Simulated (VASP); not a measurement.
A run of VASP 6.6.1 is set up as follows.

File INCAR:

```
SYSTEM = Sn2Ir
ALGO = Normal ; EDIFF = 1E-6
EDIFFG = -0.005 ; ENCUT = 600
GGA = 91 ; IBRION = 2
ISIF = 3 ; ISMEAR = -1
LASPH = .TRUE. ; LCHARG = .FALSE.
LREAL = .FALSE. ; LWAVE = .FALSE.
NELM = 100 ; NSW = 60
PREC = Accurate ; SIGMA = 0.05
```

KPOINTS

```
k-points
0
G
  7 7 7
  0 0 0
```

POSCAR

```
Sn2Ir
1.0
    0.0000000000      3.1690000000      3.1690000000
    3.1690000000      0.0000000000      3.1690000000
    3.1690000000      3.1690000000      0.0000000000
Ir Sn
1 2
Direct
    0.0000000000      0.0000000000      0.0000000000
    0.7500000000      0.7500000000      0.7500000000
    0.2500000000      0.2500000000      0.2500000000
```

Potentials or basis: VASP PAW PBE potentials, release 64 (Ir, Sn_d).

Launch:

```bash
$ cat potpaw_PBE.64/Ir/POTCAR potpaw_PBE.64/Sn_d/POTCAR > POTCAR
$ mpirun -np 1 vasp_std > vasp.out
```

(1) Estimate the band gap on the k mesh.

(2) Predict the space group after relaxing (to 0.05 Å).

(3) Predict the relaxed volume.

(4) Estimate the relaxed cell.

## Answers

(1) none (metal or under the smearing width).

(2) Fm-3m (No. 225).

(3) 22.29 Å³/atom.

(4) a = 4.556 Å, b = 4.556 Å, c = 4.556 Å, α = 60.00°, β = 60.00°, γ = 60.00°.

Caveat: the PAW data sets were made with another functional, which shifts forces and pressure a little.

Run time: the PW91 cell relaxation behind this (3 atoms in its input) took 43 s of wall time on one MPI rank of Intel Xeon 6975P-C (Granite Rapids). The host was shared with other jobs, which can slow a run.
